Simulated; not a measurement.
# BaPbO3: the band gap up the ladder of functionals

One table from this session's results is given with a row withheld; the runs are named, their logs left out.

Program: an electronic-structure code. PAW datasets, plane waves. No spin polarisation and no zero-point or thermal motion.

## Starting point

The cell was relaxed beforehand with r2SCAN.

It is orthorhombic, Imma (No. 74); a = 6.046 Å, b = 8.536 Å, c = 6.118 Å in the conventional setting, 15.79 Å³ an atom. Ba has 7 O at 2.69–3.05 Å; Pb has 6 O at 2.17 Å; O has 2 Pb at 2.17 Å and 2 Ba at 2.81 Å; O has 2 Pb at 2.17 Å and 3 Ba at 2.69–3.05 Å.

Coordinates:

```cif
data_structure
_symmetry_space_group_name_H-M 'Imma'
_symmetry_Int_Tables_number 74
_cell_length_a 6.0461
_cell_length_b 8.5358
_cell_length_c 6.1178
_cell_angle_alpha 90.000
_cell_angle_beta 90.000
_cell_angle_gamma 90.000
_cell_volume 315.73
loop_
_atom_site_label
_atom_site_type_symbol
_atom_site_symmetry_multiplicity
_atom_site_Wyckoff_symbol
_atom_site_fract_x
_atom_site_fract_y
_atom_site_fract_z
_atom_site_occupancy
Ba1 Ba 4 e 0.50000 0.75000 0.49531 1
Pb1 Pb 4 b 0.00000 0.00000 0.50000 1
O1 O 8 g 0.25000 0.96394 0.25000 1
O2 O 4 e 0.00000 0.25000 0.43517 1
```

Set-up of the first run:

input.yaml reads:

```yaml
crystal:
  lattice:
    - [-3.0230570602, 4.2678844138, 3.05892452]
    - [3.0230570602, -4.2678844138, 3.05892452]
    - [3.0230570602, 4.2678844138, -3.05892452]
  atoms:
    - { symbol: Ba, position: [0.2453060446, 0.9953060446, 0.25] }
    - { symbol: Ba, position: [0.7546939554, 0.0046939554, 0.75] }
    - { symbol: Pb, position: [0.5, 0.5, 0.0] }
    - { symbol: Pb, position: [0.0, 0.5, 0.5] }
    - { symbol: O, position: [0.2139417862, 0.5, 0.2139417862] }
    - { symbol: O, position: [0.7860582138, 0.0, 0.2860582138] }
    - { symbol: O, position: [0.7860582138, 0.5, 0.7860582138] }
    - { symbol: O, position: [0.2139417862, 0.0, 0.7139417862] }
    - { symbol: O, position: [0.685174614, 0.435174614, 0.25] }
    - { symbol: O, position: [0.314825386, 0.564825386, 0.75] }
kpoints:
  mp_grid: { grid: [6, 6, 6] }
  band_path:
    path:
      - [[0.0, 0.0, 0.0], [0.5, -0.5, 0.5], [0.3754317263983, -0.3754317263983, 0.6245682736017]]
      - [[-0.3754317263983, 0.3754317263983, 0.3754317263983], [0.0, 0.0, 0.0], [0.3784257859282, 0.3784257859282, -0.3784257859282]]
      - [[0.6215742140718, -0.3784257859282, 0.3784257859282], [0.5, -0.5, 0.5]]
      - [[0.0, 0.0, 0.0], [-1.470570102049e-18, 0.5, 1.470570102049e-18], [0.25, 0.25, 0.25], [0.5, -1.470570102049e-18, 3.681006656276e-17], [0.0, 0.0, 0.0], [1.891620099945e-17, -1.891620099945e-17, 0.5], [0.25, 0.25, 0.25]]
    npoints: 10
hamiltonian:
  xc: pbe
scf:
  occupations: { method: fermi_dirac, width: 0.02 }
  n_extra_bands: 6
output:
  forces: true
  stress: true
  eigenvalues: true
```

Launch:

```sh
$ dft run input.yaml --threads 4 --pin off --max-ram 7372MiB --backend cpu --events-out ev --progress --plain --runs-dir out
```

Steps of the session up to this table: PBE band path; r2SCAN; HSE06; Single point with PBE+SOC; PBE0; Single point with LDA; Single point with DDH-PBE0; Single point with r2SCANh.

One table of the session follows, with a row left open; its other results are not shown here.

```
   level  gap (eV)
     PBE      0.22
  r2SCAN      0.29
   HSE06      0.50
 PBE+SOC      0.21
    PBE0      1.11
     LDA      0.21
DDH-PBE0         ?
 r2SCANh      0.62
```

Estimate the missing values for DDH-PBE0.

The run gave: gap (eV): 0.61. In the column «gap (eV)» it lies between HSE06 (0.50) and r2SCANh (0.62).

Meshes: PBE 6×6×6, r2SCAN 6×6×6, HSE06 4×4×4, PBE+SOC 6×6×6, PBE0 4×4×4, LDA 6×6×6, DDH-PBE0 4×4×4, r2SCANh 4×4×4

What this shows: PBE+SOC gives the least gap, 0.21 eV, and PBE0 the largest, 1.11 eV. Against HSE06, PBE is short by 0.28 eV, at 45 % of it, and r2SCAN 58 %. PBE0 lies 0.61 eV above HSE06, which differs from it by screening the long-range exchange. The levels disagree on whether the gap is direct.

Caveats from the session: Warnings in the runs' records: stress scf threshold loose, stress exchange threshold loose.

Timing: 8 timed runs behind this (inputs of 10 atoms) took 6.8 s to 5.8 min of wall time each (median 2 min), on 4 threads of Arm Neoverse V2. Of these: LDA single point, 6.8 s; PBE band structure, 11 s; r2SCAN single point, 14 s; HSE06 single point, 2.9 min; PBE0 single point, 2.9 min; r2SCANh single point, 4 min. This isn't a like-for-like benchmark. The hosts were shared, and the program was a development build.
